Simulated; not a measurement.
Here is a calculation.

The input input.yaml:

```yaml
crystal:
  lattice:
    - [3.4762295762, 0.0, 0.0]
    - [-1.7381147881, 3.0105031223, 0.0]
    - [0.0, 0.0, 4.148076]
  atoms:
    - { symbol: Cd, position: [0.0, 0.0, 0.0] }
    - { symbol: O, position: [0.3333333333, 0.6666666667, 0.244219] }
    - { symbol: O, position: [0.6666666667, 0.3333333333, 0.755781] }
hamiltonian:
  xc: pbesol
  pseudopotentials: { kind: paw }
  dispersion: d3bj
kpoints:
  mp_grid: { grid: [9, 9, 7] }
scf:
  occupations: { method: fermi_dirac, width: 0.05 }
output:
  forces: true
  stress: true
  eigenvalues: true
  write_density: true
  write_potential: true
  elf: true
  volumetric_format: npy
relax:
  f_tol: 0.01
  max_steps: 40
  cell: { stress_tol: 0.05 }
```

Potentials or basis: built-in PAW.

Run with:

```console
$ dft run input.yaml --threads 2 --pin off --max-ram 5632MiB --backend cpu --events-out ev --progress --plain --runs-dir out
```

Task: Estimate the band gap on the k mesh.

Result: None (metal or under the smearing width).

Task: Estimate the relaxed cell.

Result: a = 3.337 Å, b = 3.337 Å, c = 3.544 Å, α = 90.00°, β = 90.00°, γ = 120.00°.

Task: Predict the relaxed volume.

Result: 11.39 Å³/atom.

Step by step:
```
step  energy change (eV)  largest force (eV/Å)  volume (Å³)
   1              0.0000                0.3156        43.41
   2             -0.2821                0.0900        38.67
   3             -0.4011                0.1638        35.58
   4             -0.4309                0.0754        33.72
   5             -0.4333                0.0520        34.42
   6             -0.4335                0.0274        34.45
   7             -0.4337                0.0005        34.41
   8             -0.4214                0.0002        34.41
   9             -0.4230                0.0003        34.18
  10             -0.4219                0.0003        34.18
```

Caveat: the volume moved by over 15 %; the plane-wave basis is chosen anew once the cell has moved, so the energies of steps on either side of that aren't comparable; the pressure holds a Pulay correction of +0.8 GPa for the finite cutoff; pairwise dispersion overbinds metals, which lowers pressure and volume; the PAW data sets come from PBE, with cores solved anew for the run's functional, which leaves a small shift of forces and pressure.

Cost: the PBEsol+D3(BJ) cell relaxation behind this (3 atoms in its input) took 14 s of wall time on 2 threads of Arm Neoverse V2, with a peak memory of 0.37 GiB. The host was shared, so the time is rough. The program was a development build.
